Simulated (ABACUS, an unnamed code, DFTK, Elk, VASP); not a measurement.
Equation of state of GaN under PBE

The structure is cubic, space group F-43m (No. 216). Conventional cell: a = 4.507 Å, b = 4.507 Å, c = 4.507 Å, α = 90.00°, β = 90.00°, γ = 90.00°. Ga (site symmetry -43m) has 4 N at 1.95 Å as nearest neighbours. Around N (site symmetry -43m) lie 4 Ga at 1.95 Å.

The cell is a database's computed one, not the measured one.

The cell was scaled at fixed shape and fractions and run with VASP, PBE PAW files Ga_d, N, 520 eV; PBE, k mesh 10 × 10 × 10 on the cell of 2 atoms, fermi-dirac occupations of 0.05 eV, no spin polarisation, no spin-orbit coupling. Energies are those that the program minimises, any entropy of the smearing included.

```csv
V (Å³/atom),energy over the lowest row (meV/atom)
10.7572,54.42
10.9861,31.27
11.2150,?
11.4439,4.71
11.6728,0.00
11.9016,0.24
12.1305,4.92
```

Task: Fit the third-order Birch-Murnaghan form, give V0, B0 and B′, and predict the energy left open.

Result: With y = (V0/V)^(2/3), E = E0 + (9 V0 B0/16) [(y - 1)³ B′ + (y - 1)² (6 - 4y)]. Least squares through the rows shown give V0 = 11.7748 Å³/atom, E0 = -0.47 meV, B0 = 169.8 GPa (1 eV/Å³ = 160.218 GPa) and B′ = 4.44, with a largest miss of 0.01 meV. At V = 11.2150 the form with these constants gives 14.93 meV; the run gave 14.94 meV an atom. Other set-ups at this level, from all their volumes (Å³/atom, GPa): ABACUS, PseudoDojo NC SR 0.4.1 PBE standard, plane waves: V0 11.773, B0 172.3; the unnamed code, unnamed-code PAW (earlier soft set): V0 11.766, B0 171.7; DFTK, PseudoDojo SR PBE 0.4.1 standard (PBE): V0 11.775, B0 172.1; Elk, all-electron APW+lo, large basis: V0 11.764, B0 172.2.

The fitted minimum at 11.7748 Å³/atom lies above the volume of the listed cell, which coincides with the 11.4439 row. That cell was therefore probably relaxed with a functional that binds more tightly than PBE. The high stiffness comes from short, polar covalent Ga-N bonds: the compact N 2p shell overlaps strongly with Ga 4s and 4p, so changing the bond length is costly. A positive B′ reflects the usual anharmonicity, with overlap repulsion rising faster on compression than bonding weakens on expansion.

Relative to experiment, PBE is known to make GaN somewhat too large and too soft, because its gradient correction underbinds many solids. The close agreement in V0 among the set-ups suggests that this error belongs to the functional rather than to the treatment of the core. The bulk modulus of 169.8 GPa is the lowest of the set, but the spread is small. A curve for the zinc-blende form alone cannot show its stability against wurtzite, the ground-state structure, or against rock salt under pressure.

Run times:

|  | VASP | ABACUS | unnamed code | DFTK | Elk |
| --- | --- | --- | --- | --- | --- |
| wall time | - | - | 11 s | - | - |
| run on | 1 core | 4 cores (one MPI rank each) | 1 thread | 1 thread | 4 threads |
| processor | Intel Xeon Platinum 8375C (Ice Lake) | Intel Xeon Platinum 8488C (Sapphire Rapids) | Intel Xeon at 2.3 GHz | Intel Xeon 6975P-C (Granite Rapids) | Arm Neoverse V2 |
| launch command | `mpirun -np 1 vasp_std > vasp.out` | `OMP_NUM_THREADS=1 mpirun -np 4 abacus > log` | not recorded | `julia --threads=1 run.jl` | `OMP_NUM_THREADS=4 elk` |

Each run was timed once on a host shared with other jobs, which can slow it. The unnamed code's time covers its whole scan over volumes. A run may also have computed things that aren't shown. The unnamed code was a development build.
